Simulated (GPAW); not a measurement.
# Fe2B (I4/mcm) in GPAW: band structure with LDA

Aim: the band structure of Fe2B with LDA.

All numbers are computed with GPAW 26.7.0; they aren't measurements. Logs are shortened: lines on timing, memory, paths and dates and some standing lists are left out, and cuts for length are marked. The log counts tension as positive stress, the text compression.

## 1. The crystal as given

It takes space group I4/mcm (No. 140, tetragonal). Conventional cell: a = 5.099 Å, b = 5.099 Å, c = 4.240 Å, α = 90.00°, β = 90.00°, γ = 90.00°. Around Fe (site symmetry m2m) lie 4 B at 2.18 Å and 3 Fe at 2.41 to 2.43 Å. B (site symmetry 422) has 2 B at 2.12 Å and 8 Fe at 2.18 Å as nearest neighbours.

## 2. Band structure, LDA, collinear spin, ferromagnetic start

Input file run.py:

```python
from ase import Atoms
from ase.dft.bandgap import bandgap
from ase.io import write
from ase.units import GPa
from gpaw import GPAW, PW

atoms = Atoms(['Fe', 'Fe', 'Fe', 'Fe', 'B', 'B'],
              cell=[[-2.5495, 2.5495, 2.12],
                    [2.5495, -2.5495, 2.12],
                    [2.5495, 2.5495, -2.12]],
              scaled_positions=[[0.667, 0.833, 0.5],
                                [0.833, 0.333, 0.166],
                                [0.333, 0.167, 0.5],
                                [0.167, 0.667, 0.834],
                                [0.25, 0.25, 0.0],
                                [0.75, 0.75, 0.0]],
              pbc=True)
atoms.set_initial_magnetic_moments([3.0, 3.0, 3.0, 3.0, 0.0, 0.0])

calc = GPAW(mode=PW(800),
            xc='LDA',
            kpts={'size': (6, 6, 6), 'gamma': True},
            occupations={'name': 'fermi-dirac', 'width': 0.05},
            nbands=40,
            convergence={'density': 1e-05, 'energy': 1e-05},
            maxiter=150,
            txt='gpaw.txt')
atoms.calc = calc
energy = atoms.get_potential_energy()
forces = atoms.get_forces()
stress = atoms.get_stress()
calc.write('gs.gpw')
write('result.traj', atoms)
print(f'Energy: {energy:.6f} eV')
print('Forces (eV/A):')
print(forces.round(4))
print('Stress (GPa):', (stress / GPa).round(3))
print('Moments:', calc.get_magnetic_moments().round(3))
print('Fermi level:', round(calc.get_fermi_level(), 4), 'eV')
print(f'Gap: {bandgap(calc)[0]:.4f} eV, direct: {bandgap(calc, direct=True)[0]:.4f} eV')

path = atoms.cell.bandpath('GXMGZPNZ1M,XP', npoints=60, eps=1e-4)
bs_calc = calc.fixed_density(kpts=path, symmetry='off', nbands=57,
                             convergence={'bands': 'CBM+6.0', 'eigenstates': 1e-6}, txt='bands.txt')
bs = bs_calc.band_structure()
bs.write('bs.json')
print(f'Gap on the path: {bandgap(bs_calc)[0]:.4f} eV')
```

Potentials or basis: the program's PAW data sets (release 1.2.1) made for this functional, pw.

Command:

```bash
$ OMP_NUM_THREADS=1 python run.py
```

gpaw.txt:

```text
__  _  _
 | _ |_)|_||  |
 |__||  | ||/\| - 26.7.0

Input parameters:
  mode=PW(ecut=800.0),
  convergence={'density': 1e-05, 'energy': 1e-05},
  kpts=MonkhorstPack(size=(6, 6, 6), gamma=True),
  maxiter=150,
  nbands=40,
  occupations=Occupations(name='fermi-dirac', width=0.05),
  xc=XC(name='LDA')

Diagonalizing LCAO Hamiltonian
Converting LCAO to pw mode

         B
        Fe    Fe

         B
            Fe    Fe

Atoms  # Å, Bohr magnetons
|   | symbol |         x |        y |        z |    initial magnetic moments |
|---|--------|-----------|----------|----------|-----------------------------|
| 0 |     Fe |  1.697967 | 0.851533 | 2.120000 | ( 0.0000,  0.0000,  3.0000) |
| 1 |     Fe | -0.851533 | 1.697967 | 2.120000 | ( 0.0000,  0.0000,  3.0000) |
| 2 |     Fe |  0.851533 | 1.697967 | 0.000000 | ( 0.0000,  0.0000,  3.0000) |
| 3 |     Fe |  3.401033 | 0.851533 | 0.000000 | ( 0.0000,  0.0000,  3.0000) |
| 4 |      B |  0.000000 | 0.000000 | 1.060000 | ( 0.0000,  0.0000,  0.0000) |
| 5 |      B |  0.000000 | 0.000000 | 3.180000 | ( 0.0000,  0.0000,  0.0000) |

Unit cell  # Å
| periodic |         x |         y |         z |  lengths |     angles |
|----------|-----------|-----------|-----------|----------|------------|
|      yes | -2.549500 |  2.549500 |  2.120000 | 4.182619 | 104.886585 |
|      yes |  2.549500 | -2.549500 |  2.120000 | 4.182619 | 104.886585 |
|      yes |  2.549500 |  2.549500 | -2.120000 | 4.182619 | 119.090267 |

Number of symmetries: 8
Symmetry operations  # r_c * U_cc + t_c -> r_c
|   | kind |            matrix            |
|---|------|------------------------------|
| 0 |  C4  |  1, 1, 1,  0, 0,-1, -1, 0, 0 |
| 1 |  E   |  1, 0, 0,  0, 1, 0,  0, 0, 1 |
| 2 |  C2  |  0, 1, 0,  1, 0, 0, -1,-1,-1 |
| 3 |  S4  |  0, 0, 1, -1,-1,-1,  0, 1, 0 |
| 4 |  C4  |  0, 0,-1,  1, 1, 1,  0,-1, 0 |
| 5 |  σ   |  0,-1, 0, -1, 0, 0,  1, 1, 1 |
| 6 |  i   | -1, 0, 0,  0,-1, 0,  0, 0,-1 |
| 7 |  S4  | -1,-1,-1,  0, 0, 1,  1, 0, 0 |

BZ-sampling:
  Number of BZ points: 216
  Number of IBZ points: 36

  Monkhorst-Pack size: [6, 6, 6]
  Monkhorst-Pack shift: [0.08333333333333333, 0.08333333333333333, 0.08333333333333333]

K-points  # in reciprocal-cell coordinates
|     |                                coordinates |     weight |
|-----|--------------------------------------------|------------|
|   0 | (  0.00000000,   0.00000000,   0.00000000) | 0.00462963 |
|   1 | (  0.16666667,  -0.16666667,   0.00000000) | 0.01851852 |
|   2 | (  0.16666667,  -0.16666667,   0.16666667) | 0.01851852 |
|   3 | (  0.16666667,   0.00000000,   0.00000000) | 0.03703704 |
|   4 | (  0.16666667,   0.16666667,  -0.16666667) | 0.00925926 |
|   5 | (  0.33333333,  -0.33333333,  -0.16666667) | 0.01851852 |
|   6 | (  0.33333333,  -0.33333333,   0.00000000) | 0.01851852 |
|   7 | (  0.33333333,  -0.33333333,   0.16666667) | 0.01851852 |
|   8 | (  0.33333333,  -0.33333333,   0.33333333) | 0.01851852 |
|   9 | (  0.33333333,  -0.16666667,  -0.16666667) | 0.03703704 |
| ... |                                            |            |
|  35 | (  0.50000000,   0.50000000,   0.50000000) | 0.00462963 |

Plane wave coefficients: 2861
Cutoff: 800.0 eV

Spin-components: 2 (collinear spins)
Bands:           40
Projectors:      34
Spin-degeneracy: 1
Datatype:        complex128

Parallelization:
  kpt:    1
  domain: 1
  band:   1

Density:
  Valence electrons: 38.0
  Components: 2
  Grid points: [28 28 28]
  Charge: 0.0  # |e|

Potential:
  Grid points: [28 28 28]

species:
  Fe:
    name:    Iron
    Z:       26.0
    valence: 8
    core:    18
    charge:  0.0  # [|e|]
    compensation charges:
      type: gauss
      rc: 0.33  # [Å]
      lmax: 2
    cutoffs:
      filter: 2.06  # [Å]
      core: 2.67  # [Å]
    projectors
    | kind |    occ | energy [eV] | rcut [Å] |
    |------|--------|-------------|----------|
    |   4s |  2.000 |      -5.481 |    1.164 |
    |   4p |  0.000 |      -1.431 |    1.058 |
    |   3d |  6.000 |      -7.753 |    1.058 |
    |    s |        |      21.730 |    1.164 |
    |    p |        |      25.780 |    1.058 |
    |    d |        |      19.459 |    1.058 |

    Using partial waves for Fe as LCAO basis

  B:
    name:    Boron
    Z:       5.0
    valence: 3
    core:    2
    charge:  0.0  # [|e|]
    compensation charges:
      type: gauss
      rc: 0.20  # [Å]
      lmax: 2
    cutoffs:
      filter: 1.14  # [Å]
      core: 1.42  # [Å]
    projectors
    | kind |    occ | energy [eV] | rcut [Å] |
    |------|--------|-------------|----------|
    |   2s |  2.000 |      -9.383 |    0.635 |
    |   2p |  1.000 |      -3.714 |    0.635 |
    |    s |        |      17.828 |    0.635 |
    |    p |        |      23.498 |    0.635 |
    |    d |        |       0.000 |    0.635 |

    Using partial waves for B as LCAO basis

Reference energy: -139556.986050  # eV

eigensolver:
  PPCG
  Converge bands: occupied
  niter=2

density mixing:
  MSR1-Mixer
  Pratt-step length: 0.05
  Maximum mixing coefficient: 0.75
  Old densities: 10
  SVD Regularization: 0.005
  Good broyden scale: 1.0
  Trust region scale: 1.0
  Backstep threshold: 4.0
  History deletion threshold: 6.0
  Fourier metric: weight=20.0, sigma=0.015

occupation numbers:
  Fermi-Dirac:
    width: 0.0500  # eV

poisson solver:
  ecut: 6400.0  # eV

xc functional:
  name: None

convergence criteria:
- Maximum integral of absolute [dens]ity change: 1e-05 electrons / valence electron
- Maximum [total energy] change in last 3 cyles: 1e-05 eV / valence electron
- Maximum integral of absolute [eigenst]ate change: 4e-08 eV^2 / valence electron
maximum number of iterations: 150

SCF iterations
|iter     | |      energy | eigst |  dens |  magmom |
|---------|-|-------------|-------|-------|---------|
|iter:   1| |  -57.534359 | +0.72 |       | +12.0211|
|iter:   2| |  -57.436888 | -1.16 | -0.82 | +11.8585|
|iter:   3| |  -57.797039 | -0.81 | -0.86 |  +9.7799|
|iter:   4| |  -57.498868 | -1.34 | -1.02 |  +9.4151|
|iter:   5| |  -57.653319 | -2.10 | -1.30 |  +7.8066|
|iter:   6| |  -57.661318 | -2.64 | -1.79 |  +7.0569|
|iter:   7| |  -57.664944 | -3.41 | -1.97 |  +6.9668|
|iter:   8| |  -57.665471 | -3.80 | -2.27 |  +6.9493|
|iter:   9| |  -57.665568 | -4.70 | -3.00 |  +6.9707|
|iter:  10| |  -57.665579c| -5.36 | -3.51 |  +6.9762|
|iter:  11| |  -57.665587c| -6.10 | -4.04 |  +6.9794|
|iter:  12| |  -57.665586c| -6.55 | -4.85 |  +6.9795|
|iter:  13| |  -57.665586c| -6.91 | -5.30c|  +6.9794|
|iter:  14| |  -57.665586c| -7.29 | -5.80c|  +6.9794|
|iter:  15| |  -57.665586c| -7.65c| -6.14c|  +6.9794|

Converged in 15 steps
Energy contributions relative to reference atoms: (reference = -139556.986050)

Energy contributions:
  Kinetic:          18.404571
  Coulomb:         -15.288411
  Zero:              0.453247
  External:          0.000000
  Xc:              -61.212607
  Entropy:          -0.044771
  Spinorbit:         0.000000
  ----------------------------
  Free energy:     -57.687971
  Extrapolated:    -57.665586

dipole moment: (-7.864101, -7.864101, 6.539198)  # |e|*Ang

Total magnetic moment: (0.000000, 0.000000, 6.979388)

Local magnetic moments
|        x |        y |         z |
|----------|----------|-----------|
| 0.000000 | 0.000000 |  1.800010 |  # Fe   0
| 0.000000 | 0.000000 |  1.800010 |  # Fe   1
| 0.000000 | 0.000000 |  1.800010 |  # Fe   2
| 0.000000 | 0.000000 |  1.800010 |  # Fe   3
| 0.000000 | 0.000000 | -0.040786 |  # B    4
| 0.000000 | 0.000000 | -0.040786 |  # B    5

Fermi level: 10.783
Eigenvalues  # (at kpt = [0.000, 0.000, 0.000])
| band index |      eig [eV] | occ [0-1] |      eig [eV] | occ [0-1] |
|------------|---------------|-----------|---------------|-----------|
|          0 |        -1.247 |     1.000 |        -1.145 |     1.000 |
|        ... |               |           |               |           |
|         10 |         7.228 |     1.000 |         8.268 |     1.000 |
|         11 |         7.552 |     1.000 |         8.721 |     1.000 |
|         12 |         8.457 |     1.000 |        10.021 |     1.000 |
|         13 |         8.611 |     1.000 |        10.246 |     1.000 |
|         14 |         8.936 |     1.000 |        10.551 |     0.990 |
|         15 |         9.118 |     1.000 |        10.845 |     0.222 |
[... 8 lines left out ...]
|         24 |        13.823 |     0.000 |        14.785 |     0.000 |
|         25 |        13.823 |     0.000 |        14.785 |     0.000 |
|        ... |               |           |               |           |
|         39 |        21.636 |     0.000 |        23.231 |     0.000 |

No gap
No difference between direct/indirect transitions

Forces  # eV/Ang
|        x |        y |        z |
|----------|----------|----------|
|  0.00368 | -0.00368 | -0.00000 |  # Fe   0
|  0.00368 |  0.00368 |  0.00000 |  # Fe   1
| -0.00368 |  0.00368 |  0.00000 |  # Fe   2
| -0.00368 | -0.00368 | -0.00000 |  # Fe   3
| -0.00000 |  0.00000 |  0.00000 |  # B    4
| -0.00000 |  0.00000 | -0.00000 |  # B    5

Stress tensor  # eV/Ang^3
|         x |        y |         z |
|-----------|----------|-----------|
|  0.149795 | 0.000000 | -0.000000 |
|  0.000000 | 0.149795 |  0.000000 |
| -0.000000 | 0.000000 |  0.133657 |

# Writing to gs.gpw (mode='')
```

It took 11 min on 1 thread of Arm Neoverse V1, shared host; peak memory 0.77 GiB.

Results:

- Free energy: -57.6880 eV
- Pressure: -23.1 GPa
- Largest force: 0.005 eV/Å
- Band gap along the path: none (metal or under the smearing width)
- Net moment: 6.98 μB per cell
- Site moments: Fe +1.80; B -0.04 μB

Forces on the atoms (eV/Å):
```
Fe   0.004 -0.004  0.000
Fe   0.004  0.004  0.000
Fe  -0.004  0.004  0.000
Fe  -0.004 -0.004  0.000
B    0.000  0.000  0.000
B    0.000  0.000  0.000
```

Levels at the corners of the path, in eV from the Fermi level:
Spin up:
| point | band 19 | band 20 | band 21 | band 22 | band 23 | band 24 | band 25 | band 26 | band 27 | band 28 |
| --- | --- | --- | --- | --- | --- | --- | --- | --- | --- | --- |
| Γ | -0.87 | -0.87 | -0.42 | 0.55 | 1.58 | 1.58 | 3.04 | 3.04 | 4.28 | 4.41 |
| X | -0.96 | -0.55 | -0.38 | -0.26 | 0.79 | 1.34 | 1.76 | 2.55 | 5.07 | 6.73 |
| M | -1.10 | -0.57 | -0.57 | -0.26 | -0.17 | -0.02 | -0.02 | 1.68 | 6.40 | 6.40 |
| Γ | -0.87 | -0.87 | -0.42 | 0.55 | 1.58 | 1.58 | 3.04 | 3.04 | 4.28 | 4.41 |
| Z | -1.28 | -0.46 | -0.46 | -0.36 | -0.10 | -0.10 | -0.07 | 1.97 | 5.88 | 5.88 |
| P | -0.68 | -0.68 | -0.48 | -0.48 | -0.15 | -0.15 | 3.41 | 3.41 | 5.68 | 5.68 |
| N | -0.76 | -0.76 | -0.56 | -0.56 | -0.21 | -0.21 | 2.13 | 2.13 | 6.12 | 6.12 |
| Z1 | -1.28 | -0.46 | -0.46 | -0.36 | -0.10 | -0.10 | -0.07 | 1.97 | 5.88 | 5.88 |
| M | -1.10 | -0.57 | -0.57 | -0.26 | -0.17 | -0.02 | -0.02 | 1.68 | 6.40 | 6.40 |
| X | -0.96 | -0.55 | -0.38 | -0.26 | 0.79 | 1.34 | 1.76 | 2.55 | 5.07 | 6.73 |
| P | -0.68 | -0.68 | -0.48 | -0.48 | -0.15 | -0.15 | 3.41 | 3.41 | 5.68 | 5.68 |
Spin down:
| point | band 13 | band 14 | band 15 | band 16 | band 17 | band 18 | band 19 | band 20 |
| --- | --- | --- | --- | --- | --- | --- | --- | --- |
| Γ | -0.76 | -0.54 | -0.23 | 0.06 | 0.06 | 0.37 | 0.81 | 0.81 |
| X | -0.61 | -0.58 | -0.46 | -0.04 | 0.03 | 0.26 | 0.90 | 1.27 |
| M | -1.24 | -1.19 | -0.58 | -0.20 | 0.10 | 0.10 | 0.67 | 1.22 |
| Γ | -0.76 | -0.54 | -0.23 | 0.06 | 0.06 | 0.37 | 0.81 | 0.81 |
| Z | -1.21 | -0.80 | -0.71 | -0.11 | -0.11 | 0.07 | 0.44 | 1.28 |
| P | -1.42 | -1.42 | 0.05 | 0.05 | 0.49 | 0.49 | 1.00 | 1.00 |
| N | -1.40 | -1.40 | 0.01 | 0.01 | 0.75 | 0.75 | 0.92 | 0.92 |
| Z1 | -1.21 | -0.80 | -0.71 | -0.11 | -0.11 | 0.07 | 0.44 | 1.28 |
| M | -1.24 | -1.19 | -0.58 | -0.20 | 0.10 | 0.10 | 0.67 | 1.22 |
| X | -0.61 | -0.58 | -0.46 | -0.04 | 0.03 | 0.26 | 0.90 | 1.27 |
| P | -1.42 | -1.42 | 0.05 | 0.05 | 0.49 | 0.49 | 1.00 | 1.00 |
